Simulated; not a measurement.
# Does relaxation matter for the field gradients of ZnF2 with Cu replacing Zn?

Start: a supercell of ZnF2 (rutile type, P4_2/mnm) built from an entry of the Crystallography Open Database (COD), with all atoms left at the host's positions.

Space group Pmmm (No. 47); a = 6.6536, b = 6.6536, c = 9.4014 Å.

| site | Wyckoff | site symmetry | x | y | z |
| --- | --- | --- | --- | --- | --- |
| Cu | 1a | mmm | 0.0000 | 0.0000 | 0.0000 |
| Zn2 | 2q | mm2 | 0.0000 | 0.0000 | 0.3333 |
| Zn4 | 1f | mmm | 0.5000 | 0.5000 | 0.0000 |
| Zn5 | 2t | mm2 | 0.5000 | 0.5000 | 0.3333 |
| Zn7 | 2s | mm2 | 0.5000 | 0.0000 | 0.1667 |
| Zn8 | 1d | mmm | 0.5000 | 0.0000 | 0.5000 |
| Zn10 | 2r | mm2 | 0.0000 | 0.5000 | 0.1667 |
| Zn11 | 1g | mmm | 0.0000 | 0.5000 | 0.5000 |
| F13 | 2i | 2mm | 0.3024 | 0.0000 | 0.0000 |
| F14 | 4w | .m. | 0.3024 | 0.0000 | 0.3333 |
| F16 | 2k | 2mm | 0.8024 | 0.5000 | 0.0000 |
| F17 | 4x | .m. | 0.8024 | 0.5000 | 0.3333 |
| F19 | 4v | m.. | 0.5000 | 0.3024 | 0.1667 |
| F20 | 2p | m2m | 0.5000 | 0.3024 | 0.5000 |
| F22 | 4u | m.. | 0.0000 | 0.8024 | 0.1667 |
| F23 | 2n | m2m | 0.0000 | 0.8024 | 0.5000 |

One atom of each set is listed.

Computed with an electronic-structure code: DFT, PBE, plane waves and PAW, scalar-relativistic, 420 eV cutoff, Γ-centred 3×3×2 k-points, Fermi–Dirac smearing 0.01 eV, cell charge -1.

The largest force at the start is 1.1 eV/Å. Relaxing the ions at fixed cell moves them by 0.149 Å at most (atom 22, F) and 0.053 Å rms.

```json
{"site": "Cu", "moved (Å)": "0.000", "first shell before": "6 F at 2.01–2.05 Å", "first shell after": "6 F at 2.04–2.19 Å", "V_zz before (10²¹ V/m²)": "2.73", "η before": "0.20"}
{"site": "Zn2", "moved (Å)": "0.013", "first shell before": "6 F at 2.01–2.05 Å", "first shell after": "6 F at 1.98–2.05 Å", "V_zz before (10²¹ V/m²)": "1.77", "η before": "0.24"}
{"site": "Zn5", "moved (Å)": "0.004", "first shell before": "6 F at 2.01–2.05 Å", "first shell after": "6 F at 1.99–2.04 Å", "V_zz before (10²¹ V/m²)": "2.26", "η before": "0.20"}
{"site": "Zn7", "moved (Å)": "0.020", "first shell before": "6 F at 2.01–2.05 Å", "first shell after": "6 F at 2.01–2.05 Å", "V_zz before (10²¹ V/m²)": "2.01", "η before": "0.39"}
{"site": "Zn10", "moved (Å)": "0.007", "first shell before": "6 F at 2.01–2.05 Å", "first shell after": "6 F at 1.95–2.09 Å", "V_zz before (10²¹ V/m²)": "2.82", "η before": "0.71"}
{"site": "Zn11", "moved (Å)": "0.000", "first shell before": "6 F at 2.01–2.05 Å", "first shell after": "6 F at 2.02–2.03 Å", "V_zz before (10²¹ V/m²)": "2.18", "η before": "0.12"}
{"site": "F13", "moved (Å)": "0.025", "first shell before": "1 Cu at 2.01 Å, 2 Zn at 2.05 Å", "first shell after": "2 Zn at 2.01 Å, 1 Cu at 2.04 Å", "V_zz before (10²¹ V/m²)": "-8.65", "η before": "0.13"}
{"site": "F16", "moved (Å)": "0.010", "first shell before": "3 Zn at 2.01–2.05 Å", "first shell after": "3 Zn at 2.00–2.06 Å", "V_zz before (10²¹ V/m²)": "-9.24", "η before": "0.46"}
{"site": "F17", "moved (Å)": "0.047", "first shell before": "3 Zn at 2.01–2.05 Å", "first shell after": "3 Zn at 1.99–2.09 Å", "V_zz before (10²¹ V/m²)": "-8.88", "η before": "0.46"}
{"site": "F22", "moved (Å)": "0.149", "first shell before": "2 Zn at 2.01–2.05 Å, 1 Cu at 2.05 Å", "first shell after": "2 Zn at 1.95–1.98 Å, 1 Cu at 2.19 Å", "V_zz before (10²¹ V/m²)": "-8.50", "η before": "0.70"}
```

(1) What are V_zz and η after the relaxation?

Answers

(1) 

```csv
site,V_zz after,η after,change of V_zz
Cu,2.01,0.42,-0.72
Zn2,-0.82,0.64,–
Zn5,2.62,0.54,+0.36
Zn7,1.98,0.89,-0.03
Zn10,-4.81,0.67,–
Zn11,1.32,0.09,-0.86
F13,-8.78,0.15,-0.13
F16,-8.97,0.50,+0.27
F17,-8.92,0.60,-0.04
F22,9.11,0.83,–
```

The largest change of V_zz along a kept axis is on Zn11, from 2.18 to 1.32. The whole tensor moves most on Zn10, by 2.40 along its most changed direction. In per cent, |V_zz| changes by -26 on Cu, -40 to +16 on Zn, -3 to +1 on F (all sites that start above 2, bar those whose gradient vanishes or changes sign or whose main axis turns by over 40°). Where |V_zz| stays above 0.1 and the axes keep their order, η moves most on Zn7, from 0.39 to 0.89. On Zn11 V_xx and V_yy change places (or their axes turn by over 50°), so the two values of η hide a larger change. On F22, Zn10, Zn2 the largest principal value lies along another axis in the second run, so the two V_zz can't be compared directly. The table leaves out 6 of the 16 sites, with |V_zz| up to 8.98; their tensors move by 0.58 at most along any direction. The statements above cover all sites. The host's own positions weren't relaxed first, so part of the change far from the defect can be the host's relaxation.

The run isn't spin-polarised, and a state with spin may lie lower. The defect repeats with the cell of 36 atoms, so it feels its images: sites between two images don't show the values beside a lone defect, and zeros or small values of η there can come from the images' arrangement. F and Zn carry a gradient in the pure host already, so the values there aren't the defect's effect alone. A uniform background compensates the cell's charge. The defect cell has no gap above 0.1 eV on its mesh, so the values can hang on the smearing and the k-mesh. The cell keeps the host's lattice, where the PBE pressure is 7 GPa (in a charged cell this depends on the convention for the mean potential).
Before: The neighbours have not yet relaxed around the defect (largest force 1.1 eV/Å), so a real crystal will differ.
After: The relaxation keeps the site symmetry mmm of the start, so the impurity can't leave its site; a distortion that would localise the partly filled state isn't explored.

Of two timed runs behind this (inputs of 36 atoms), the shorter took 1.7 min of wall time and the longer 5.7 min, on one thread of Arm Neoverse V2. Launch command: `dft run input.yaml --threads 1 --pin off --max-ram 3072MiB --backend cpu --events-out ev --progress --plain --runs-dir out`. The machines were shared, so the times are rough. The program was a development build.
